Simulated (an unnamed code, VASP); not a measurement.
Two plane-wave programs on GaP

INCAR

```
  PREC = Accurate
  ENCUT = 600
  EDIFF = 1E-6
  ISMEAR = 0
  SIGMA = 0.02
  LREAL = False
  LASPH = True
  NELM = 100
  ALGO = Normal
  ISIF = 3
  LWAVE = False
  LCHARG = False
  GGA = CA
  IBRION = 2
  NSW = 70
  EDIFFG = -0.005
```

Contents of KPOINTS:

```
regular mesh
0
Gamma
  9 9 4
```

POSCAR

```
GaP
1.0
    3.8811119898      0.0000000000      0.0000000000
   -1.9405559949      3.3611415781      0.0000000000
    0.0000000000      0.0000000000      6.3936801243
Ga P
2 2
Direct
    0.6666666667      0.3333333333      0.4999502994
    0.3333333333      0.6666666667     -0.0000497006
    0.6666666667      0.3333333333      0.8740497006
    0.3333333333      0.6666666667      0.3740497006
```

Input for the unnamed code:

```yaml
crystal:
  lattice:
    - [3.8811119898, 0.0, 0.0]
    - [-1.9405559949, 3.3611415781, 0.0]
    - [0.0, 0.0, 6.3936801243]
  atoms:
    - { symbol: Ga, position: [0.6666666667, 0.3333333333, 0.4999502994] }
    - { symbol: Ga, position: [0.3333333333, 0.6666666667, -4.97006e-05] }
    - { symbol: P, position: [0.6666666667, 0.3333333333, 0.8740497006] }
    - { symbol: P, position: [0.3333333333, 0.6666666667, 0.3740497006] }
basis:
  ecutwfc: 420
kpoints:
  mp_grid: { grid: [9, 9, 4] }
hamiltonian:
  xc: lda
scf:
  occupations: { method: gaussian, width: 0.02 }
output:
  forces: true
  stress: true
  eigenvalues: true
relax:
  adjacent_minimum: "off"
  f_tol: 0.005
  max_steps: 50
  cell: { stress_tol: 0.05 }
```

Alike in both runs: task relaxation of cell and atoms; functional LDA; k mesh 9 × 9 × 4; occupations gaussian, width 0.02 eV; no spin polarisation.

```csv
,VASP,unnamed code
version,VASP 6.6.1,unnamed code
potentials or method,"VASP PAW LDA potentials, release 64 (Ga_d, P)","scalar-relativistic, plane waves, PAW"
plane-wave cutoff (eV),600,420
valence electrons in the cell,36,36
```

VASP gave:

- gap on the k mesh at the Fermi level, each at its own relaxed structure (eV): 1.30
- relaxed volume (Å³/atom): 19.60
- relaxed cell length with the largest relative difference (Å): 3.801
- energy change over the relaxation (meV/atom): -20

Problem. Estimate the unnamed code's values.

Solution. gap on the k mesh at the Fermi level, each at its own relaxed structure (eV): 1.29; relaxed volume (Å³/atom): 19.58; relaxed cell length with the largest relative difference (Å): 3.799; energy change over the relaxation (meV/atom): -21.

Caveats: an odd mesh through Γ misses points on the zone boundary, where band edges often lie. Expect the measured gap to be larger: semilocal functionals such as LDA lack the derivative discontinuity.

How long it took:

|  | unnamed code | VASP |
| --- | --- | --- |
| wall time | 8.3 s | not given |
| run on | 2 threads | 1 core |
| processor | AMD EPYC 9R45 (Zen 5) | Intel Xeon Platinum 8259CL (Skylake/Cascade Lake) |
| launch command | `dft run input.yaml --threads 2 --pin off --max-ram 5120MiB --backend cpu --events-out ev --progress --plain --runs-dir out` | `mpirun -np 1 vasp_std > vasp.out` |

Each time is that of a single run on a shared host, so it is rough. The unnamed code's time covers its whole relaxation, of 5 steps. The unnamed code was a development build. These times show the scale of the cost.
